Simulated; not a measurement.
GdSe: levels along high-symmetry lines

```
CELL_PARAMETERS angstrom
0.00000 2.88550 2.88550
2.88550 0.00000 2.88550
2.88550 2.88550 0.00000
ATOMIC_POSITIONS crystal
Gd 0.00000 0.00000 0.00000
Se 0.50000 0.50000 0.50000
```

Atom numbers follow the list: Gd1, Se2.

The cell is COD entry 9008640, as deposited and not checked against the literature; nothing was relaxed.

Where the f shell is localised, expect the real compound to differ from this run without U.

These are results of an electronic-structure code, DFT, PBE, all-electron LAPW, Dirac equation with spin-orbit coupling, not measurements.

The runs use a Γ-centred 12×12×12 k mesh, Fermi–Dirac smearing of 0.05 eV, basis error target 0.25 meV/atom, spin-polarised from start moments Gd1 7 μB, magnetisation along z, ending with a spin moment of 6.75 μB in the cell.

Points in fractions of the reciprocal vectors of this cell: Γ (0, 0, 0), X (0.5, 0, 0.5), U (0.625, 0.25, 0.625), K (0.375, 0.375, 0.75), L (0.5, 0.5, 0.5), W (0.5, 0.25, 0.75). The path joins them by straight lines in the order Γ–X–U–K–Γ–L–W–X; legs that retrace an earlier one aren't tabulated. Energies are in eV from the Fermi level.

**Question.** Metal or insulator at this level of theory?

**Answer.** No gap opens: metallic or semimetallic.

**Question.** Tabulate bands 59 to 64, counted from the lowest band of the run, along the path.

**Answer.** 
| k (1/Å) | point | band 59 | band 60 | band 61 | band 62 | band 63 | band 64 |
| --- | --- | --- | --- | --- | --- | --- | --- |
| 0.00 | Γ | -2.20 | -0.12 | -0.08 | -0.04 | 0.25 | 0.40 |
| 0.22 |  | -2.52 | -0.35 | -0.03 | 0.32 | 0.38 | 0.49 |
| 0.44 |  | -2.85 | -0.93 | -0.62 | 0.27 | 0.38 | 0.53 |
| 0.65 |  | -3.02 | -1.51 | -1.18 | 0.24 | 0.39 | 0.49 |
| 0.87 |  | -3.04 | -1.90 | -1.56 | 0.24 | 0.40 | 0.47 |
| 1.09 | X | -3.03 | -2.05 | -1.69 | 0.24 | 0.41 | 0.47 |
| 1.17 |  | -3.09 | -1.90 | -1.60 | 0.24 | 0.41 | 0.46 |
| 1.24 |  | -3.23 | -1.59 | -1.37 | 0.24 | 0.41 | 0.46 |
| 1.32 |  | -3.42 | -1.22 | -1.06 | 0.24 | 0.41 | 0.45 |
| 1.40 |  | -3.62 | -0.79 | -0.72 | 0.23 | 0.41 | 0.45 |
| 1.47 | U | -3.81 | -0.36 | -0.32 | 0.22 | 0.40 | 0.45 |
| 1.61 |  | -3.94 | -0.12 | 0.09 | 0.21 | 0.40 | 0.46 |
| 1.74 |  | -4.01 | 0.12 | 0.16 | 0.40 | 0.46 | 0.63 |
| 1.87 |  | -3.96 | 0.05 | 0.26 | 0.41 | 0.45 | 0.61 |
| 2.01 |  | -3.85 | -0.15 | 0.11 | 0.32 | 0.42 | 0.45 |
| 2.14 | K | -3.74 | -0.38 | -0.31 | 0.33 | 0.43 | 0.45 |
| 2.37 |  | -4.03 | 0.15 | 0.27 | 0.39 | 0.46 | 0.63 |
| 2.60 |  | -3.90 | 0.13 | 0.22 | 0.36 | 0.48 | 0.67 |
| 2.83 |  | -3.29 | 0.00 | 0.26 | 0.35 | 0.51 | 0.54 |
| 3.06 |  | -2.62 | 0.06 | 0.06 | 0.16 | 0.33 | 0.37 |
| 3.30 | Γ | -2.20 | -0.12 | -0.08 | -0.04 | 0.25 | 0.40 |
| 3.48 |  | -2.62 | 0.05 | 0.08 | 0.13 | 0.17 | 0.37 |
| 3.67 |  | -3.30 | -0.01 | 0.28 | 0.32 | 0.36 | 0.55 |
| 3.86 |  | -3.83 | 0.02 | 0.28 | 0.35 | 0.52 | 0.61 |
| 4.05 |  | -4.05 | 0.10 | 0.28 | 0.35 | 0.51 | 0.61 |
| 4.24 | L | -4.08 | 0.14 | 0.28 | 0.35 | 0.51 | 0.61 |
| 4.39 |  | -4.08 | 0.14 | 0.28 | 0.35 | 0.50 | 0.61 |
| 4.55 |  | -4.05 | 0.14 | 0.27 | 0.36 | 0.49 | 0.61 |
| 4.70 |  | -4.01 | 0.13 | 0.24 | 0.39 | 0.46 | 0.62 |
| 4.85 |  | -3.99 | 0.11 | 0.20 | 0.41 | 0.45 | 0.63 |
| 5.01 | W | -4.00 | 0.10 | 0.18 | 0.41 | 0.45 | 0.64 |
| 5.12 |  | -4.04 | -0.09 | 0.17 | 0.28 | 0.41 | 0.46 |
| 5.23 |  | -3.89 | -0.55 | -0.50 | 0.21 | 0.41 | 0.46 |
| 5.33 |  | -3.56 | -1.20 | -1.08 | 0.23 | 0.41 | 0.46 |
| 5.44 |  | -3.20 | -1.77 | -1.51 | 0.24 | 0.41 | 0.46 |
| 5.55 | X | -3.03 | -2.05 | -1.69 | 0.24 | 0.41 | 0.47 |

The run behind this (2 atoms in its input) needed 18 min (wall time) on one thread (processor not recorded). The command was `dft run input.yaml --threads 1 --pin off --max-ram 3072MiB --backend cpu --events-out ev --progress --plain --runs-dir out`. The program was a development build.
